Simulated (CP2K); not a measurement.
Crystal: NbB2.

```
Nb B
1.0
     3.08600    0.00000    0.00000
    -1.54300    2.67255    0.00000
     0.00000    0.00000    3.30600
Nb B
1 2
Direct
  0.00000 0.00000 0.00000
  0.66667 0.33333 0.50000
  0.33333 0.66667 0.50000
```

Base run:

```yaml
Program: CP2K 2026.2
Functional: PBEsol
Potentials_or_basis: POTENTIAL_UZH Nb GTH-PBE-q13, B GTH-PBE-q3; TZVP-MOLOPT-PBE-GTH basis
Density_cutoff: 6123 eV
k_mesh: 10 × 10 × 8
Occupations: fermi-dirac, width 0.05 eV
Spin: no spin polarisation
```

Its results: band gap on the k mesh none (metal or under the smearing width); pressure 3.4 GPa.

**Question.** After a change of settings the same cell gave: band gap on the k mesh none (metal or under the smearing width); pressure 4.6 GPa. Which change was it?
A. potentials or basis from POTENTIAL_UZH Nb GTH-PBE-q13, B GTH-PBE-q3; TZVP-MOLOPT-PBE-GTH basis to POTENTIAL_UZH Nb GTH-PBE-q13, B GTH-PBE-q3; ccGRB-D basis; basis sets from Nb TZVP-MOLOPT-PBE-GTH-q13, B TZVP-MOLOPT-PBE-GTH-q3 to Nb ccGRB-D-q13, B ccGRB-D-q3
B. potentials or basis from POTENTIAL_UZH Nb GTH-PBE-q13, B GTH-PBE-q3; TZVP-MOLOPT-PBE-GTH basis to POTENTIAL_UZH Nb GTH-PBE-q13, B GTH-PBE-q3; DZVP-MOLOPT-PBE-GTH basis; basis sets from Nb TZVP-MOLOPT-PBE-GTH-q13, B TZVP-MOLOPT-PBE-GTH-q3 to Nb DZVP-MOLOPT-PBE-GTH-q13, B DZVP-MOLOPT-PBE-GTH-q3
C. density cutoff from 6123 eV to 9184 eV; cutoff of the grids from 450 Ry to 675 Ry
D. functional from PBEsol to TPSS; density cutoff from 6123 eV to 9184 eV; cutoff of the grids from 450 Ry to 675 Ry

**Answer.** A.

Caveats: the potentials were made for another functional, which shifts forces and pressure; the basis of atomic orbitals isn't converged, which shifts pressures, moduli and gaps.

Timing: 7 timed runs behind this (inputs of 3 atoms) took 57 s to 6.1 min of wall time each (median 1.9 min), on one thread of Arm Neoverse V1. Among them: PBEsol band structure, 2 min; TPSS band structure, 6.1 min. Launch command of the longest: `OMP_NUM_THREADS=1 cp2k.psmp -i nbb2_bands.inp -o nbb2_bands.out`. Each time covers all that its run computed. The hosts were shared with other jobs, which can slow a run.
